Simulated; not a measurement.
# NbTe2 (P-3m1): notebook, part 2 of 2

Earlier steps stand in the parts before.

## 3. Relaxation of cell and atoms, r2SCAN+rVV10

input.yaml reads:

```yaml
crystal:
  lattice:
    - [3.7204640793, 0.0, 0.0]
    - [-1.8602320396, 3.2220164065, 0.0]
    - [0.0, 0.0, 7.1482664684]
  atoms:
    - { symbol: Te, position: [0.3333333333, 0.6666666667, 0.25436777] }
    - { symbol: Te, position: [0.6666666667, 0.3333333333, 0.74563223] }
    - { symbol: Nb, position: [0.0, 0.0, 0.0] }
hamiltonian:
  xc: r2scan
  pseudopotentials: { kind: paw }
  dispersion: rvv10
kpoints:
  mp_grid: { grid: [8, 8, 4] }
scf:
  occupations: { method: fermi_dirac, width: 0.05 }
output:
  forces: true
  stress: true
  eigenvalues: true
  write_density: true
  write_potential: true
  elf: true
  volumetric_format: npy
relax:
  f_tol: 0.01
  max_steps: 40
  cell: { stress_tol: 0.05 }
```

Potentials or basis: built-in PAW.

Started as:

```
dft run input.yaml --threads 2 --pin off --max-ram 5632MiB --backend cpu --events-out ev --progress --plain --runs-dir out
```

Log:

```text
Warning: RAYON_NUM_THREADS=2 ignored (pool sized by the plan → 2); use --threads N
Engine: dft, aarch64-unknown-linux-gnu
Pseudopotentials: kind: paw
Pseudopotential: Te, paw, valence charge 16, recommended cutoff 500 eV (meta_gga), Te.paw
Pseudopotential: Nb, paw, valence charge 13, recommended cutoff 500 eV (meta_gga), Nb.paw
Functional definition: r2SCAN+rVV10
  parameter k0 = 0.174
  parameter k1 = 0.065
  parameter a1 = 4.9479
  exchange = r2scan_x(k0 = k0, k1 = k1, a1 = a1)
  correlation = r2scan_c + rvv10(11.95, 0.0093)
Crystal: 3 atoms, lattice volume = 85.689 Å³
Basis set: ecut = 500 eV, 2187 PW (Γ), exchange–correlation on 128×128×240 points (64 copies of the dense FFT grid, shifted against one another)
Bands: 27, of which v1, the nominal top of the filled ones, is band 23 counted from 1 (22 counted from 0)
Symmetry: 12 space group operations
Space group: P-3m1 (ITA 164), of the structure as read, at distance tolerance 4.4e-5 Å
k-points: 35 of 256
Non-local potential: Te, projectors of the file, l = 0: 2, l = 1: 2, l = 2: 2, l = 3: 2
Non-local potential: Nb, projectors of the file, l = 0: 3, l = 1: 2, l = 2: 2, l = 3: 1
PAW form: soft (Blöchl's): semilocal exchange-correlation on the pseudo side does not see the compensation charge
rVV10 density: all electrons in the spheres
PAW frozen core: Te, regenerated for the run's functional (the file was generated under x = pbe(κ = 0.804, μ = 0.2195149727645171), c = pbe(β = 0.06672455060314922))
PAW frozen core: Nb, regenerated for the run's functional (the file was generated under x = pbe(κ = 0.804, μ = 0.2195149727645171), c = pbe(β = 0.06672455060314922))
PAW one-centre angular grid: Te, 590 points (default); XC on 160 Gauss nodes
PAW one-centre angular grid: Nb, 590 points (default); XC on 160 Gauss nodes
Initial density: superposition of atomic densities (neutral atoms: chi_scale 0, normalization atom), corrected by the library's trained network
Initial wavefunctions: pseudopotential atomic-orbital guess
Functional: x = r2scan, c = r2scan + rvv10(b = 11.95, C = 0.0093); τ floored in thin density (d = 2e-4 eV/Å³)
SCF iter   1: F=—  HF=-18549.344487 eV  |F-HF|=—  |Δ(HF+E_count)|=         —  Δρ=8.44e-3  dr2=1.86e-1  dr2_τ=1.84e-2  ethr=1.77e-3  ⟨swp⟩=6.3  Hψ=4134  notcnv=0
preconditioner: auto → LDOS  [metal: Δε(μ)=0.028 eV  Ē_g=7.106 eV  σ=0.050 eV  W_gap=0.14  n_scr=22 (ndim 8)  ℏωp=16.5 eV  f_vac=0.033  D(μ)=2.80/eV (n_scr^D=22)  β→1.0]
SCF iter   2: F=—  HF=-18549.341631 eV  |F-HF|=—  |Δ(HF+E_count)|=   2.86e-3  Δρ=3.28e-3  dr2=8.37e-3  dr2_τ=6.69e-3  ethr=4.14e-4  ⟨swp⟩=2.9  Hψ=1627  notcnv=0
SCF iter   3: F=—  HF=-18549.343226 eV  |F-HF|=—  |Δ(HF+E_count)|=   1.59e-3  Δρ=8.38e-4  dr2=1.10e-3  dr2_τ=1.78e-5  ethr=1.86e-5  ⟨swp⟩=2.1  Hψ=1837  notcnv=0
SCF iter   4: F=—  HF=-18549.343347 eV  |F-HF|=—  |Δ(HF+E_count)|=   1.21e-4  Δρ=2.51e-4  dr2=1.35e-4  dr2_τ=1.47e-6  ethr=2.45e-6  ⟨swp⟩=2.3  Hψ=1243  notcnv=0
SCF iter   5: F=—  HF=-18549.343340 eV  |F-HF|=—  |Δ(HF+E_count)|=   7.62e-6  Δρ=5.30e-5  dr2=2.60e-6  dr2_τ=1.19e-7  ethr=2.99e-7  ⟨swp⟩=3.0  Hψ=1742  notcnv=0
[... 73 lines left out ...]
relax step   6: F+E_penalty+E_count = -18549.36735881 eV  Δ(F+E_penalty+E_count) = -3.631e-4 eV  max|allowed force component| = 6.122e-4 eV/Å  Δτ_max = 0.0008 Å  P = +0.009 GPa  Ω = 81.044 Å³  energy of the carried Pulay correction = +9.336e-4 eV  (5 SCF iters, dr2 threshold 3.00e-7 eV, accepted)
rVV10 density: all electrons in the spheres
Initial wavefunctions: pseudopotential atomic-orbital guess (no wavefunctions were taken with the density)
iter 1 solved again at ethr=1.63e-7 eV; its pass at ethr=3.10e-3 eV (dr2=7.35e-5 eV) is discarded
SCF iter   1: F=—  HF=-18549.366482 eV  |F-HF|=—  |Δ(HF+E_count)|=         —  Δρ=1.13e-4  dr2=7.63e-7  dr2_τ=7.88e-6  ethr=1.63e-7  ⟨swp⟩=3.9  Hψ=6801  notcnv=0
preconditioner: auto → LDOS  [metal: Δε(μ)=0.037 eV  Ē_g=7.135 eV  σ=0.050 eV  W_gap=0.18  n_scr=22 (ndim 8)  ℏωp=17.0 eV  f_vac=0.016  D(μ)=2.20/eV (n_scr^D=22)  β→1.0]
SCF iter   2: F=—  HF=-18549.366519 eV  |F-HF|=—  |Δ(HF+E_count)|=   3.68e-5  Δρ=7.66e-6  dr2=6.63e-8  dr2_τ=6.00e-9  ethr=1.70e-9  ⟨swp⟩=2.2  Hψ=1748  notcnv=0
SCF iter   3: F=—  HF=-18549.366519 eV  |F-HF|=—  |Δ(HF+E_count)|=   1.04e-8  Δρ=3.18e-6  dr2=1.60e-8  dr2_τ=5.27e-10  ethr=1.47e-10  ⟨swp⟩=2.0  Hψ=1702  notcnv=0
SCF iter   4: F=—  HF=-18549.366519 eV  |F-HF|=—  |Δ(HF+E_count)|=   3.11e-9  Δρ=7.40e-7  dr2=3.54e-10  dr2_τ=2.88e-11  ethr=3.55e-11  ⟨swp⟩=2.0  Hψ=1693  notcnv=0
SCF iter   5: F=—  HF=-18549.366519 eV  |F-HF|=—  |Δ(HF+E_count)|=  1.46e-11  Δρ=2.57e-7  dr2=5.37e-11  dr2_τ=2.54e-12  ethr=1.00e-12  ⟨swp⟩=7.9  Hψ=5197  notcnv=0
SCF iter   6: F=-18549.366519 eV  HF=-18549.366519 eV  |F-HF|=1.82e-11  |Δ(HF+E_count)|=  2.18e-11  Δρ=1.19e-7  dr2=8.37e-12  dr2_τ=1.40e-12  ethr=1.00e-12  ⟨swp⟩=6.6  Hψ=4154  notcnv=0
SCF 7 converged in 6 iterations: F = -18549.366519 eV  dr2 = 8.37e-12
relax step   7: F+E_penalty+E_count = -18549.36651862 eV  Δ(F+E_penalty+E_count) = +8.402e-4 eV  max|allowed force component| = 5.476e-4 eV/Å  Δτ_max = 0.0000 Å  P = +0.003 GPa  Ω = 81.044 Å³  stress off target by 6.71e-3 GPa  SCF on the basis re-selected at this cell (its energy is not comparable with the rows above)  (6 SCF iters)
basis re-selected at this cell: Δ(F+E_penalty+E_count) = +8.402e-4 eV, ΔP = -0.006 GPa vs the last step (what re-selecting the basis moved, of the pressure what is left beyond the Pulay correction that the steps carried, after the strain that the cell walked since its last selection, with what the two solves' SCF thresholds leave and, on support functions, any second-order correction that the steps lacked; it is no measure of the basis error at this ecutwfc). This SCF's stress stands 6.71e-3 GPa from its target on what of the cell is left free (relax.cell.stress_tol is 5.00e-2 GPa) and its largest allowed force component is 5.48e-4 eV/Å (relax.f_tol is 1.00e-2 eV/Å): within both
SCF converged after 6 iterations
Free energy (F): -18549.366519 eV
Harris-Foulkes:  -18549.366519 eV  (|F-HF|=1.82e-11)
Internal energy: -18549.348657 eV  (E = F + TS)
E sigma→0 (E₀):  -18549.357588 eV
Entropy (-TS):   -0.017862 eV (-5.954 meV/atom)
Fermi energy:    11.565369 eV
--- Per-component energies (eV) ---
  E_band       = -630.852182
  E_kinetic    = 753.094377
  E_local      = -3398.223079  (includes V_loc(G=0)·N_el)
  E_nonlocal   = -500.787654
  E_hartree    = 1918.501295
  E_xc         = -394.373877
  E_vxc        = -458.317176  (∫ρ·V_xc dr)
  E_paw        = -12463.654768  (= ΣΔE_a)
  E_vpaw       = -891.756287  (= ΣTr[D̂ρ^β])
  E_aug_tail   = 0.000036  (compensation charges beyond the density's cutoff)
  E_vtau       = 28.135129  (kinetic-family band-sum trace: ∫τ·v_τ [+ j·A + Jᵃ·Aᵃ] dr)
  E_ewald      = -4464.282266
  E_core_change = 0.377280  (= ΣΔE_core)
  E_smearing   = -0.017862  (= −TS)
  E_closure    = -0.000000  (closes the sum)
  Σ components = -18549.366519   (vs F -18549.366519, Δ=0.00e0)
--- Forces (eV/Å), atoms counted from 1 ---
  atom   1  Te    -0.00000000     0.00000000     0.00054763
  atom   2  Te     0.00000000    -0.00000000    -0.00054763
  atom   3  Nb     0.00000000    -0.00000000     0.00000000
  max |Σ_I F_I| component: 2.31e-18 eV/Å
--- Stress (GPa, compression-positive) ---
        0.001000       0.000000      -0.000000
        0.000000       0.001000      -0.000000
       -0.000000      -0.000000       0.006707
  P = ⅓ Tr σ = 0.0029 GPa (0.029 kbar)
--- Band table (eV; the first three rows and the last of 35) ---
  k-point 0: bands = ["-45.8121", "-26.1876", "-26.1876", "-26.1843", "-26.1843", "-26.1476", "-26.1476", "-26.1467", "-26.1467", "-26.1295", "-26.1268", "-21.1360", "-21.1341", "-21.1341", "-1.7893", "-0.3678", "5.5501", "9.1113", "9.1113", "11.0236", "11.0320", "11.5148", "11.5148", "12.4845", "12.4845", "15.0910", "15.0910"]
  k-point 1: bands = ["-45.8121", "-26.1881", "-26.1881", "-26.1839", "-26.1839", "-26.1477", "-26.1477", "-26.1465", "-26.1465", "-26.1291", "-26.1272", "-21.1360", "-21.1341", "-21.1341", "-1.6422", "-0.6223", "6.1043", "9.1323", "9.1323", "9.4764", "11.5102", "11.5102", "11.9049", "12.3552", "12.3552", "15.3071", "15.3071"]
  k-point 2: bands = ["-45.8122", "-26.1886", "-26.1886", "-26.1836", "-26.1836", "-26.1478", "-26.1478", "-26.1463", "-26.1463", "-26.1283", "-26.1281", "-21.1360", "-21.1341", "-21.1341", "-1.3650", "-0.9985", "7.1052", "8.1316", "9.1540", "9.1540", "11.5058", "11.5058", "12.1400", "12.2374", "12.2374", "15.5214", "15.5214"]
  k-point 34: bands = ["-45.8017", "-26.1872", "-26.1790", "-26.1768", "-26.1756", "-26.1528", "-26.1518", "-26.1497", "-26.1464", "-26.1206", "-26.1203", "-21.2497", "-21.2101", "-21.0847", "0.2995", "0.5053", "6.4675", "6.8543", "7.6905", "8.0136", "8.5900", "9.0538", "11.8853", "12.5995", "13.0342", "14.6780", "15.7933"]
--- Relaxed structure (6 steps of the walk, 5 accepted, 1 SCFs on fresh bases) ---
  F+E_penalty+E_count = -18549.36651862 eV   max|allowed force component| = 5.476e-4 eV/Å   (the final SCF, on the basis selected at the relaxed cell)
  cell:  # Å, volume = 81.0438 Å³
    - [3.690759663659956, -2.8637102969873567e-11, 4.3340887623131635e-33]
    - [-1.8453798318051775, 3.1962916280067506, 1.0594620918636715e-32]
    - [8.32724647016544e-33, 2.8312637998562495e-32, 6.870010236537682]
  atoms:
    - { symbol: Te, position: [0.3333333333333333, 0.6666666666666665, 0.2642601651791874] }
    - { symbol: Te, position: [0.6666666666666666, 0.3333333333333333, 0.7357398348208125] }
    - { symbol: Nb, position: [3.4621220011111434e-35, -2.988702882578372e-34, 0.0] }
```

rho_z.tsv:

```text
# z_ang	rho[e/angstrom^3]
# format = dft-planar-average/11
# lattice	3.690759664	-0.000000000	0.000000000
# lattice	-1.845379832	3.196291628	0.000000000
# lattice	0.000000000	0.000000000	6.870010237
# sites	3
# site	52	0.000000000	2.130861085	1.815470040
# site	52	1.845379832	1.065430543	5.054540197
# site	41	0.000000000	-0.000000000	-0.000000000
0.000000	8.416906e-1
0.114500	8.308448e-1
0.229000	7.931787e-1
0.343501	7.213087e-1
0.458001	6.202307e-1
0.572501	5.108292e-1
[... 52 lines left out ...]
6.641010	7.931787e-1
6.755510	8.308448e-1
```

Wall time 65 s (2 threads of Arm Neoverse V1, shared host); peak memory 0.67 GiB.

What came out:

- Free energy: -18549.3665 eV
- Relaxed volume: 27.01 Å³/atom
- Relaxed cell: a = 3.691 Å, b = 3.691 Å, c = 6.870 Å, α = 90.00°, β = 90.00°, γ = 120.00°
- Space group after relaxing (to 0.05 Å): P-3m1 (No. 164)
- Energy gained by relaxing: 7.7 meV/atom
- Ionic steps: 6
- Pressure after relaxing: 0.0 GPa
- Band gap on the k mesh: none (metal or under the smearing width)

Step by step:
| step | energy change (eV) | largest force (eV/Å) | volume (Å³) |
| --- | --- | --- | --- |
| 1 | 0.0000 | 0.0511 | 85.69 |
| 2 | -0.0184 | 0.0844 | 82.84 |
| 3 | -0.0233 | 0.0632 | 80.45 |
| 4 | -0.0237 | 0.0474 | 80.91 |
| 5 | -0.0240 | 0.0006 | 81.04 |
| 6 | -0.0232 | 0.0005 | 81.04 |

Final structure:
```yaml
crystal:
  lattice:
    - [3.69076, 0.00000, 0.00000]
    - [-1.84538, 3.19629, 0.00000]
    - [0.00000, 0.00000, 6.87001]
  atoms:
    - { symbol: Te, position: [0.33333, 0.66667, 0.26426] }
    - { symbol: Te, position: [0.66667, 0.33333, 0.73574] }
    - { symbol: Nb, position: [0.00000, 0.00000, 0.00000] }
```

Caveat: the plane-wave basis is chosen anew once the cell has moved, so the energies of steps on either side of that aren't comparable; the PAW data sets come from PBE, with cores solved anew for the run's functional, which leaves a small shift of forces and pressure.
